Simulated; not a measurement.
# CuAu3 under changes of volume

One of the cells (15.761 Å³/atom); the others are scaled copies at fixed shape and fractional positions:

```xyz
4
Lattice="3.9800 0.0000 0.0000 0.0000 3.9800 0.0000 0.0000 0.0000 3.9800" Properties=species:S:1:pos:R:3 pbc="T T T"
Au    1.9900    1.9900    0.0000
Au    1.9900    0.0000    1.9900
Au    0.0000    1.9900    1.9900
Cu    0.0000    0.0000    0.0000
```

- Program: an electronic-structure code
- Functional: r2SCAN
- Potentials or basis: all-electron LAPW, scalar-relativistic
- Cutoff: 244 eV (chosen from the basis error)
- Basis error allowed: 0.002 eV/atom
- k mesh: 7 × 7 × 7
- Occupations: fermi-dirac, width 0.05 eV
- Spin: no spin polarisation

| volume (Å³/atom) | energy over the lowest point (meV/atom) | pressure (GPa) |
| --- | --- | --- |
| 14.816 | 58.69 | 16.4 |
| 15.131 | 31.51 | 11.5 |
| 15.446 | 13.40 | 7.2 |
| 15.761 | 3.22 | 3.4 |
| 16.076 | 0.00 | 0.1 |
| 16.392 | ? | ? |
| 16.707 | 10.56 | -5.1 |

Problem. What does the run at 16.392 Å³/atom give?

Solution. Energy over the lowest point 2.76 meV/atom; pressure -2.7 GPa.

Worked out: A Birch-Murnaghan fit of order 3 (a polynomial in V^(-2/3)) to the other rows has its minimum at 16.08 Å³/atom with B0 = V·E''(V) = 154 GPa and B' = 6.3. It gives 2.69 meV/atom at 16.392 Å³/atom, against the run's 2.76, and -dE/dV = -2.8 GPa, against -2.7.

Energies are extrapolated to zero smearing.

Cost: 7 timed runs behind this (r2SCAN single point; inputs of 4 atoms) took 29 to 34 s of wall time each (median 31 s), on 2 threads of Arm Neoverse V1. Launch command: `dft run input.yaml --threads 2 --pin off --max-ram 6144MiB --backend cpu --events-out ev --progress --plain --runs-dir out`. The hosts were shared, and the program was a development build.
